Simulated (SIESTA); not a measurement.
A run of SIESTA 5.4.2 is set up as follows.

The input MoSeS.fdf:

```
SystemName                      MoSeS
SystemLabel                     MoSeS
NumberOfSpecies                 3
NumberOfAtoms                   6
%block ChemicalSpeciesLabel
  1  42 Mo
  2  34 Se
  3  16 S
%endblock ChemicalSpeciesLabel

LatticeConstant                 1.0 Ang
%block LatticeVectors
     3.2498074647     0.0000000000     0.0000000000
    -1.6249037323     2.8144158218     0.0000000000
     0.0000000000     0.0000000000    22.1820353282
%endblock LatticeVectors
AtomicCoordinatesFormat         Fractional
%block AtomicCoordinatesAndAtomicSpecies
     0.6714390000     0.3304640000     0.4492030000  1  Mo
     0.3426240000     0.6442220000     0.1518540000  1  Mo
     0.3278160000     0.6689410000     0.3730500000  2  Se
     0.3337850000     0.6660240000     0.5257580000  2  Se
     0.6487980000     0.3334700000     0.2193840000  3  S
     0.6774010000     0.3351010000     0.0819300000  3  S
%endblock AtomicCoordinatesAndAtomicSpecies

%block kgrid.MonkhorstPack
    9   0   0  0.0
    0   9   0  0.0
    0   0   2  0.0
%endblock kgrid.MonkhorstPack
XC.Functional                   GGA
XC.Authors                      PBEsol
PAO.BasisSize                   DZP
PAO.EnergyShift                 0.003 Ry
Mesh.Cutoff                     800 Ry
OccupationFunction              FD
ElectronicTemperature           0.05 eV
MaxSCFIterations                120
SCF.MustConverge                false
SCF.Mixer.Method                Pulay
SCF.Mixer.Weight                0.25
SCF.Mixer.History               8
SCF.DM.Tolerance                5.0e-05
SCF.H.Tolerance                 1.0e-03 eV
WriteForces                     true
Charge.Mulliken                 end
%block PAO.Basis
  Mo 5
  n=4 0 2
    3.234 0.000
  n=5 0 2
    8.897 0.000
  n=4 1 2
    3.729 0.000
  n=5 1 1
    8.897
  n=4 2 2
    6.735 0.000
  Se 4
  n=4 0 2
    5.129 0.000
  n=4 1 2
    6.708 0.000
  n=3 2 2
    2.662 0.000
  n=4 2 1
    6.708
%endblock PAO.Basis
```

Potentials or basis: PseudoDojo 0.4 standard (PBEsol files), DZP (energy shift 0.003 Ry; two zetas on semicore shells).

Command:

```sh
$ siesta MoSeS.fdf > MoSeS.out 2>&1
```

(1) What does it give for the largest force?

(2) Estimate the band gap on the k mesh.

## Answers

(1) 2.367 eV/Å.

(2) 0.75 eV, direct.

Caveat: the basis of atomic orbitals isn't converged, which shifts pressures, moduli and gaps.

Run time: the PBEsol single point behind this (6 atoms in its input) took 3.9 min on one thread of AMD EPYC 7R43 (Zen 3). The host was shared, so the time is rough.
